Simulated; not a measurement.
# BaPbS₂O₈: field gradients at two levels of theory

Cell: a Materials Project structure (computed, not necessarily an observed phase), atoms as given.

```cif
data_BaPbS2O8
_symmetry_space_group_name_H-M 'Pmc2_1'
_symmetry_Int_Tables_number 26
_cell_length_a 5.5099
_cell_length_b 7.1567
_cell_length_c 8.7800
_cell_angle_alpha 90.000
_cell_angle_beta 90.000
_cell_angle_gamma 90.000
loop_
_atom_site_label
_atom_site_type_symbol
_atom_site_symmetry_multiplicity
_atom_site_Wyckoff_symbol
_atom_site_fract_x
_atom_site_fract_y
_atom_site_fract_z
Ba Ba 2 b 0.5000 0.4112 0.3159
Pb Pb 2 a 0.0000 0.0839 0.6876
S5 S 2 b 0.5000 0.0623 0.9357
S7 S 2 a 0.0000 0.4380 0.0636
O9 O 4 c 0.7228 0.9404 0.9204
O11 O 4 c 0.2191 0.5609 0.0803
O17 O 2 b 0.5000 0.1995 0.8081
O19 O 2 a 0.0000 0.2965 0.1896
O21 O 2 b 0.5000 0.1513 0.0871
O23 O 2 a 0.0000 0.3491 0.9113
```

One atom of each set is listed.

First run. Level of theory: DFT, PBE, plane waves and PAW, scalar-relativistic, 420 eV cutoff, Γ-centred 4×3×3 k-points, Fermi–Dirac smearing 0.02 eV.

| site | V_zz (10²¹ V/m²) | η |
| --- | --- | --- |
| Ba | -5.77 | 0.91 |
| Pb | -8.44 | 0.57 |
| S5 | -1.05 | 0.64 |
| S7 | -0.44 | 0.64 |
| O9 | 12.91 | 0.07 |
| O11 | 12.87 | 0.05 |
| O17 | 13.10 | 0.04 |
| O19 | 13.36 | 0.05 |
| O21 | 13.18 | 0.03 |
| O23 | 13.68 | 0.00 |

Second run. The same atoms and settings, except that the functional is r2SCAN and the cutoff is 500 eV.

(1) What does the second run give?

Answers

(1) 

```
site   V_zz     η  change of V_zz
  Ba  -6.22  0.92           -0.45
  Pb  -7.84  0.60           +0.60
  S5  -1.15  0.60           -0.10
  S7  -0.48  0.59           -0.04
  O9  13.45  0.06           +0.54
 O11  13.40  0.06           +0.53
 O17  13.59  0.04           +0.49
 O19  13.87  0.05           +0.51
 O21  13.56  0.03           +0.38
 O23  14.08  0.00           +0.40
```

The largest change of V_zz is on Pb, from -8.44 to -7.84. In per cent, |V_zz| changes by +8 on Ba, -7 on Pb, +10 on S, +3 to +4 on O (all sites that start above 0.5).

Spin–orbit coupling is left out, which by the program's warning shifts gradients at and beside Pb by some per cent, and by up to a factor of two.
For the second run: The largest force is 0.6 eV/Å, so the atoms aren't at the calculated equilibrium and relaxing them would move these values.

Time and hardware: of two timed runs behind this (inputs of 24 atoms), the shorter took 72 s of wall time and the longer 2.6 min, on one thread of Arm Neoverse V2. Launch command: `dft run input.yaml --threads 1 --pin off --max-ram 2560MiB --backend cpu --events-out ev --progress --plain --runs-dir out`. The hosts were shared, and the program was a development build.
